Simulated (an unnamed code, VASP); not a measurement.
# Al2O3: VASP beside the unnamed code

```
Al O
1.0
     1.38078    0.79719    5.53605
    -1.38078    0.79719    5.53605
     0.00000   -1.59438    5.53605
Al O
2 3
Direct
  0.80706 0.80706 0.80706
  0.30674 0.30674 0.30674
  0.97183 0.97183 0.97183
  0.41788 0.41788 0.41788
  0.19349 0.19349 0.19349
```

Change from the starting cell: strain -0.080 along x and y, -0.040 along z, atoms carried along.

Alike in both runs: task single point; functional LDA; k mesh 9 × 9 × 9; occupations gaussian, width 0.05 eV; no spin polarisation.

```csv
,VASP,unnamed code
version,VASP 6.6.1,unnamed code
potentials or method,"VASP PAW LDA potentials, release 64 (Al, O)","scalar-relativistic, plane waves, PAW"
plane-wave cutoff (eV),520,420
valence electrons in the cell,24,24
```

|  | VASP | unnamed code | unnamed code less VASP |
| --- | --- | --- | --- |
| gap on the k mesh at the Fermi level (eV) | 6.38 | 6.36 | -0.018 |
| least direct gap on the mesh (eV) | 6.38 | 6.36 | -0.018 |
| pressure (GPa) | 71.7 | 68.5 | -3.20 |
| largest component of the traceless stress (GPa) | 28.29 | 26.73 | -1.556 |
| rms of the force components (eV/Å) | 0.405 | 0.396 | -0.0091 |

Atom by atom the forces differ by 0.010 eV/Å (rms over components).

Caveats: the cell as given lies far from equilibrium; so large a pressure means that the cell lies far from this level's equilibrium, or that cutoff or potentials fall short (VASP); an odd mesh through Γ misses points on the zone boundary, where band edges often lie; forces of over 1 eV/Å show positions far from the minimum, so gaps and moduli don't describe the material at rest.
